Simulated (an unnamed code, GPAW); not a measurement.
# K2LiAlF6 with GLLB-SC from a Python script

These are simulated results from GPAW 26.7.0, not measurements. The cell began as a measured structure and was relaxed with r2SCAN in plane waves (unnamed code). All runs are without spin polarisation.

Space group Fm-3m (No. 225), cubic; conventional cell a = 7.815 Å, 11.93 Å³ an atom. Around K lie 12 F at 2.77 Å; around Li lie 6 F at 2.09 Å; around Al lie 6 F at 1.82 Å; around F lie 1 Al at 1.82 Å and 1 Li at 2.09 Å and 4 K at 2.77 Å.

GLLB-SC is a model potential. Its fundamental gap is the Kohn-Sham gap plus a derivative discontinuity, which the script evaluates at the band edges among the listed k points. Its total energy isn't variational and serves nothing here.

run.py reads:

```python
import json
from ase import Atoms
from gpaw import GPAW, PW, FermiDirac

atoms = Atoms(['K', 'K', 'Li', 'Al', 'F', 'F', 'F', 'F', 'F', 'F'],
              cell=[[0.0, 3.90747897, 3.90747897], [3.90747897, 0.0, 3.90747897], [3.90747897, 3.90747897, 0.0]],
              scaled_positions=[[0.25, 0.25, 0.25], [0.75, 0.75, 0.75], [0.5, 0.5, 0.5], [0.0, 0.0, 0.0], [0.767141594, 0.232858406, 0.232858406], [0.232858406, 0.767141594, 0.232858406], [0.232858406, 0.767141594, 0.767141594], [0.767141594, 0.232858406, 0.767141594], [0.232858406, 0.232858406, 0.767141594], [0.767141594, 0.767141594, 0.232858406]],
              pbc=True)
calc = GPAW(mode=PW(400), xc='GLLBSC', kpts={'size': (4, 4, 4), 'gamma': True},
            occupations=FermiDirac(0.02), maxiter=100, legacy_gpaw=True, txt='gpaw.txt')
atoms.calc = calc
res = {'energy': atoms.get_potential_energy(force_consistent=True)}
res['electrons'] = calc.get_number_of_electrons()
res['k'] = calc.get_ibz_k_points().tolist()
res['levels'] = [calc.get_eigenvalues(kpt=i).tolist() for i in range(len(res['k']))]
points = [[0.0, 0.0, 0.0], [0.5, 0.0, 0.5], [0.625, 0.25, 0.625], [0.375, 0.375, 0.75], [0.5, 0.5, 0.5], [0.5, 0.25, 0.75]]
bands = calc.fixed_density(kpts=points, symmetry='off', nbands=round(res['electrons']) // 2 + 6, convergence={'bands': -2}, txt='bands.txt')
res['points'] = [bands.get_eigenvalues(kpt=i).tolist() for i in range(len(points))]
homo, lumo = bands.get_homo_lumo()
potential = calc.hamiltonian.xc.response.calculate_discontinuity_potential(homo, lumo)
res['discontinuity'] = bands.hamiltonian.xc.response.calculate_discontinuity(potential)
json.dump(res, open('results.json', 'w'))
print('free energy (eV):', round(res['energy'], 5))
```

Command: `python run.py`.

The log gpaw.txt, trimmed of paths, versions and times, then the last line on the terminal. An iter line gives the energy in eV and the logarithms of the changes of orbitals (plane waves alone) and density (c: converged):

```
___ ___ ___ _ _ _
 |   |   |_  | | | |

 | | | | | . | | | |

 |__ |  _|___|_____|  26.7.0
 |___|_|

Input parameters:
  kpts: {gamma: True,
         size: (4, 4, 4)}
  maxiter: 100
  mode: {ecut: 400.0,
         name: pw}
  occupations: {fixmagmom: False,
                name: fermi-dirac,
                width: 0.02}
  xc: GLLBSC

System changes: positions, numbers, cell, pbc, initial_charges, initial_magmoms

Initialize ...

species:
  K:
    name:    Potassium
    Z:       19.0
    valence: 9
    core:    10
    charge:  0.0  # [|e|]
    compensation charges:
      type: gauss
      rc: 0.35  # [Å]
      lmax: 2
    cutoffs:
      filter: 1.91  # [Å]
      core: 1.27  # [Å]
    projectors
    | kind |    occ | energy [eV] | rcut [Å] |

    |------|--------|-------------|----------|

    |   3s |  2.000 |     -35.517 |    1.122 |

    |   4s |  1.000 |      -3.176 |    1.122 |

    |   3p |  6.000 |     -18.819 |    1.106 |

    |    p |        |       8.392 |    1.106 |

    |    d |        |       0.000 |    0.937 |

    Using partial waves for K as LCAO basis

  Li:
    name:    Lithium
    Z:       3.0
    valence: 1
    core:    2
    charge:  0.0  # [|e|]
    compensation charges:
      type: gauss
      rc: 0.33  # [Å]
      lmax: 2
    cutoffs:
      filter: 1.91  # [Å]
      core: 2.55  # [Å]
    projectors
    | kind |    occ | energy [eV] | rcut [Å] |

    |------|--------|-------------|----------|

    |   2s |  1.000 |      -4.279 |    1.058 |

    |   2p |  0.000 |      -2.495 |    1.058 |

    |    s |        |      22.932 |    1.058 |

    Using partial waves for Li as LCAO basis

  Al:
    name:    Aluminium
    Z:       13.0
    valence: 3
    core:    10
    charge:  0.0  # [|e|]
    compensation charges:
      type: gauss
      rc: 0.34  # [Å]
      lmax: 2
    cutoffs:
      filter: 1.91  # [Å]
      core: 2.36  # [Å]
    projectors
    | kind |    occ | energy [eV] | rcut [Å] |

    |------|--------|-------------|----------|

    |   3s |  2.000 |      -7.950 |    1.085 |

    |   3p |  1.000 |      -3.225 |    1.085 |

    |    s |        |      19.261 |    1.085 |

    |    p |        |      23.986 |    1.085 |

    |    d |        |       0.000 |    1.085 |

    Using partial waves for Al as LCAO basis

  F:
    name:    Fluorine
    Z:       9.0
    valence: 7
    core:    2
    charge:  0.0  # [|e|]
    compensation charges:
      type: gauss
      rc: 0.20  # [Å]
      lmax: 2
    cutoffs:
      filter: 1.14  # [Å]
      core: 0.74  # [Å]
    projectors
    | kind |    occ | energy [eV] | rcut [Å] |

    |------|--------|-------------|----------|

    |   2s |  2.000 |     -36.122 |    0.635 |

    |   2p |  5.000 |     -16.598 |    0.635 |

    |    s |        |      -8.911 |    0.635 |

    |    p |        |      10.613 |    0.635 |

    |    d |        |       0.000 |    0.635 |

    Using partial waves for F as LCAO basis

Reference energy: -55743.528941  # eV

Spin-paired calculation

Convergence criteria:
 Maximum [total energy] change in last 3 cyles: 0.0005 eV / valence electron
 Maximum integral of absolute [dens]ity change: 0.0001 electrons / valence electron
 Maximum integral of absolute [eigenst]ate change: 4e-08 eV^2 / valence electron
[... 32 lines left out ...]
  ( 0  1 -1)  ( 0  1  0)  (-1  0  0)  (-1  0  1)  ( 0 -1  1)  ( 0  0  1)

  (-1  0  1)  (-1  0  1)  (-1  0  0)  (-1  0  0)  (-1  0  0)  (-1  0  0)
  (-1  1  0)  (-1  0  0)  ( 0  0 -1)  ( 0 -1  0)  (-1  1  0)  (-1  0  1)
  (-1  0  0)  (-1  1  0)  ( 0 -1  0)  ( 0  0 -1)  (-1  0  1)  (-1  1  0)

64 k-points: 4 x 4 x 4 Monkhorst-Pack grid + [1/8,1/8,1/8]
8 k-points in the irreducible part of the Brillouin zone
       k-points in crystal coordinates                weights
   0:     0.00000000    0.00000000    0.00000000          1/64
   1:     0.25000000    0.25000000    0.00000000          6/64
   2:     0.25000000    0.25000000    0.25000000          8/64
   3:     0.50000000    0.25000000   -0.25000000          6/64
   4:     0.50000000    0.25000000    0.25000000         12/64
   5:     0.50000000    0.50000000    0.00000000          3/64
   6:     0.50000000    0.50000000    0.25000000         24/64
   7:     0.50000000    0.50000000    0.50000000          4/64

Wave functions: Plane wave expansion
  Cutoff energy: 400.000 eV
  Number of coefficients (min, max): 2109, 2200
  Pulay-stress correction: 0.000000 eV/Ang^3 (de/decut=0.000000)
  Using FFTW library
  ScaLapack parameters: grid=1x1, blocksize=None
  Wavefunction extrapolation:
    Improved wavefunction reuse through dual PAW basis

Occupation numbers: Fermi-Dirac:
  width: 0.0200  # eV

Eigensolver
   Davidson(niter=2)

Densities:
  Coarse grid: 27*27*27 grid
  Fine grid: 54*54*54 grid
  Total Charge: 0.000000

Density mixing:
  Method: separate
  Backend: msr1
  Linear mixing parameter: 0.05
  old densities: 10
  Width of damping distribution: 1.1
  Damping of long wavelength oscillations: 20

Hamiltonian:
  XC and Coulomb potentials evaluated on a 54*54*54 grid
  Using the GLLBSC Exchange-Correlation functional
  External potential:
    NoExternalPotential

XC parameters: GLLBSC functional being used consists of
  -----------------------------------------------------------------------
  | Weight | Module     | Description                                   |

  -----------------------------------------------------------------------
  |  1.000 | SCREENING  | GGA_X_PBE_SOL with 2 nearest neighbor stencil |

  |  1.000 | RESPONSE   | eps=0.0500 eV                                 |

  |  1.000 | XC         | GGA_C_PBE_SOL with 2 nearest neighbor stencil |

  -----------------------------------------------------------------------

Total number of cores used: 1

Number of atoms: 10
Number of atomic orbitals: 42
Number of bands in calculation: 42
Number of valence electrons: 64
Bands to converge: occupied

... initialized

Initializing position-dependent things.

Density initialized from atomic densities
Creating initial wave functions:
  42 bands from LCAO basis set
Positions:
   0 K      1.953739    1.953739    1.953739    ( 0.0000,  0.0000,  0.0000)
   1 K      5.861218    5.861218    5.861218    ( 0.0000,  0.0000,  0.0000)
   2 Li     3.907479    3.907479    3.907479    ( 0.0000,  0.0000,  0.0000)
   3 Al     0.000000    0.000000    0.000000    ( 0.0000,  0.0000,  0.0000)
   4 F      1.819779    3.907479    3.907479    ( 0.0000,  0.0000,  0.0000)
   5 F      3.907479    1.819779    3.907479    ( 0.0000,  0.0000,  0.0000)
   6 F      5.995179    3.907479    3.907479    ( 0.0000,  0.0000,  0.0000)
   7 F      3.907479    5.995179    3.907479    ( 0.0000,  0.0000,  0.0000)
   8 F      3.907479    3.907479    1.819779    ( 0.0000,  0.0000,  0.0000)
   9 F      3.907479    3.907479    5.995179    ( 0.0000,  0.0000,  0.0000)

Unit cell:
           periodic     x           y           z      points  spacing
  1. axis:    yes    0.000000    3.907479    3.907479    27     0.1671
  2. axis:    yes    3.907479    0.000000    3.907479    27     0.1671
  3. axis:    yes    3.907479    3.907479    0.000000    27     0.1671

  Lengths:   5.526010   5.526010   5.526010
  Angles:   60.000000  60.000000  60.000000

Effective grid spacing dv^(1/3) = 0.1823

iter:   1   -57.118060
iter:   2   -52.033831   -1.28  -1.16
iter:   3   -47.574979   -1.37  -1.22
iter:   4   -44.194195   -1.76  -1.43
iter:   5   -45.587504   -1.47  -1.60
iter:   6   -44.187962   -2.42  -1.78
iter:   7   -43.673667   -2.50  -2.21
iter:   8   -43.876844   -3.23  -2.23
iter:   9   -43.887288   -3.82  -2.78
iter:  10   -43.829759   -4.63  -3.11
iter:  11   -43.822492   -5.47  -3.76
iter:  12   -43.824455c  -7.48c -4.35c

Converged after 12 iterations.

Energy contributions relative to reference atoms: (reference = -55743.528941)

Kinetic:        +24.540808
Potential:       -8.594623
External:        +0.000000
XC:             -59.427295
Entropy (-ST):   -0.000000
Local:           -0.343346
SIC:             +0.000000
--------------------------
Free energy:    -43.824455
Extrapolated:   -43.824455

GLLBSC response reference energy: -3.54499 eV (from HOMO)

Showing only first 2 kpts
 Kpt  Band  Eigenvalues  Occupancy
  0    30     -3.54583    2.00000
  0    31     -3.54583    2.00000
  0    32      6.43814    0.00000
  0    33      9.30163    0.00000

  1    30     -3.79714    2.00000
  1    31     -3.56956    2.00000
  1    32      7.34806    0.00000
  1    33      9.61831    0.00000

Fermi level: -0.36032

Gap: 9.984 eV
Transition (v -> c):
  (s=0, k=0, n=31, [0.00, 0.00, 0.00]) -> (s=0, k=0, n=32, [0.00, 0.00, 0.00])
No difference between direct/indirect transitions

free energy (eV): -43.82446
```

The gap in the log is over the mesh alone; results.json adds the listed points. GLLB-SC gives a gap of 13.52 eV (9.984 eV Kohn-Sham over the listed points plus 3.531 eV discontinuity). On the same cell, plane-wave PBE (unnamed code, 6×6×6 k points and the special points) gives a gap of 7.94 eV and r2SCAN a gap of 8.90 eV; on shared hosts these took about 5.9 and 14 core-seconds on the 10-atom cell. Semilocal gaps usually lie below measured ones.
